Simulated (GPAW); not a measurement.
Here is a GPAW 26.7.0 calculation.

run.py

```python
from ase.calculators.mixing import SumCalculator
from ase.filters import FrechetCellFilter
from ase.io import read, write
from ase.optimize import BFGS
from dftd3.ase import DFTD3
from gpaw import GPAW, PW, setup_paths

setup_paths.insert(0, '.')

atoms = read('CdSe.xyz')

calc = GPAW(mode=PW(600),
            xc='GGA_X_B88+GGA_C_P86',
            kpts={'size': (5, 5, 3), 'gamma': True},
            occupations={'name': 'fermi-dirac', 'width': 0.05},
            nbands=31,
            convergence={'density': 1e-05, 'energy': 1e-05},
            maxiter=150,
            txt='gpaw.txt')
atoms.calc = SumCalculator([calc, DFTD3(method='bp', damping='d3zero')])
opt = BFGS(FrechetCellFilter(atoms), trajectory='relax.traj', logfile='-')
done = opt.run(fmax=0.05, steps=60)
calc.write('gs.gpw')
write('result.traj', atoms)
print('Converged:', done)
print('Cell:', atoms.cell.cellpar().round(4))
print('Volume:', round(atoms.get_volume(), 4))
print(atoms.get_scaled_positions().round(5))
```

File CdSe.xyz:

```xyz
4
Lattice="4.3000000000 0.0000000000 0.0000000000 -2.1500000000 3.7239092363 0.0000000000 0.0000000000 0.0000000000 7.0200000000" Properties=species:S:1:pos:R:3 pbc="T T T"
Cd     2.1500000002      1.2413030786      3.5100000000
Cd    -0.0000000002      2.4826061577      0.0000000000
Se     2.1500000002      1.2413030786      6.2127000000
Se    -0.0000000002      2.4826061577      2.7027000000
```

Potentials or basis: PAW data sets generated in the run's folder for this functional, pw.

Run with:

```console
$ gpaw-setup -f GGA_X_B88+GGA_C_P86 Cd Se
$ OMP_NUM_THREADS=1 python run.py
```

Question: What does it give for the relaxed volume?

Answer: 27.30 Å³/atom.

Question: Estimate the band gap on the k mesh.

Answer: 0.66 eV, direct.

Question: Estimate the dispersion energy per atom.

Answer: -0.533 eV.

Question: Predict the space group after relaxing (to 0.05 Å).

Answer: P6_3mc (No. 186).

Step by step:
```
step  energy change (eV)  largest force (eV/Å)  pressure (GPa)  volume (Å³)
   1              0.0000                0.2675           -1.45       112.41
   2             -0.0077                0.2352           -1.34       112.10
   3             -0.0312                0.1112           -0.18       109.60
   4             -0.0330                0.0151           -0.42       110.04
   5             -0.0333                0.0175           -0.35       109.90
   6             -0.0343                0.0016            0.02       109.18
```

Caveat: the real-space grid changes only in steps as the cell moves.

Run time: the BP86+D3 cell relaxation behind this (4 atoms in its input) took 1.8 min on one thread of Arm Neoverse V2. The host was shared with other jobs, which can slow a run.
